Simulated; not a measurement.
# From the elastic tensor of AlGaN$_{2}$ at 11 GPa (stress–strain coefficients) to moduli and sound speeds

All numbers below come from an electronic-structure code, DFT PBEsol, scalar-relativistic, plane waves, PAW. Settings: 420 eV plane-wave cutoff, Γ-centred 12×12×6 mesh, fixed occupations. No spin polarisation.

The structure is trigonal, space group P3m1 (No. 156). The conventional cell has a = 3.095 Å, b = 3.095 Å, c = 5.008 Å, α = 90.00°, β = 90.00°, γ = 120.00°. Al (site symmetry 3m) is surrounded by 4 N at 1.87 Å. Ga (site symmetry 3m) is surrounded by 4 N at 1.90 to 1.93 Å. N (site symmetry 3m) is surrounded by 3 Al at 1.87 Å and 1 Ga at 1.93 Å. N (site symmetry 3m) is surrounded by 1 Al at 1.87 Å and 3 Ga at 1.90 Å.

Other phases may be more stable at this pressure.

Relaxed-ion constants (GPa, on the Cartesian axes of the calculation):
```
406.3 178.7 140.1   3.0   0.0   0.0
178.7 406.3 140.1  -3.0   0.0   0.0
140.1 140.1 425.4   0.0   0.0   0.0
  3.0  -3.0   0.0  96.9   0.0   0.0
  0.0   0.0   0.0   0.0  96.9   3.0
  0.0   0.0   0.0   0.0   3.0 113.8
```

Density 4.985 g/cm³; 4 atoms in 41.54 Å³.

The values that follow are for a polycrystal of randomly turned grains, by Hill's mean where one number stands.

With S = C⁻¹: B_V = (C11+C22+C33+2(C12+C13+C23))/9, G_V = (C11+C22+C33−C12−C13−C23+3(C44+C55+C66))/15, 1/B_R = S11+S22+S33+2(S12+S13+S23), 15/G_R = 4(S11+S22+S33−S12−S13−S23)+3(S44+S55+S66); Hill is their mean. Then v_l = √((B+4G/3)/ρ), v_t = √(G/ρ), v_m = [(2/v_t³+1/v_l³)/3]^(−1/3) and Θ = (ħ/k_B)·v_m·(6π²n/V)^(1/3) for n atoms in the volume V; E = 9BG/(3B+G), ν = (3B−2G)/(2(3B+G)) and A^U = 5G_V/G_R + B_V/B_R − 6.

```
Bulk modulus, Voigt / Reuss / Hill          : 239.5 / 239.4 / 239.5 GPa
Shear modulus, Voigt / Reuss / Hill         : 113.5 / 110.8 / 112.2 GPa
Young's modulus                             : 291 GPa
Poisson ratio                               : 0.297
Pugh ratio B/G                              : 2.14
Universal anisotropy index                  : 0.12
Longitudinal and transverse sound speeds    : 8833 and 4743 m/s
Debye temperature from the mean sound speed : 723 K
```

Whether AlGaN2 exists in this form wasn't checked.

Cost: 1 run of about 5.3 core-minutes, on Intel Xeon 6975P-C (Granite Rapids) (shared hosts).

The compressed crystal resists volume change much more strongly than shear, as expected of a tetrahedral nitride: compression must shorten stiff, polar covalent bonds, whereas shear can proceed largely by bending bond angles. Pressure probably widens this gap, since it stiffens bond stretching more than angular restoring forces. The high B/G ratio is therefore no evidence of ductility, which in such a directionally bonded solid depends on dislocation motion and cleavage.

Elastic anisotropy is weak, with C33 only slightly above C11. The small C14 of 3.0 GPa is the signature of cation order. In the wurtzite parent, which the cell and space group suggest, successive tetrahedral layers are related by a screw axis and their trigonal contributions cancel; with Al and Ga in alternate layers the cancellation is incomplete, but nearly so because the two cations bond similarly to nitrogen.

The tensor is positive definite, so the lattice is stable against small homogeneous strains at this pressure, which doesn't exclude soft phonons at finite wavevector.
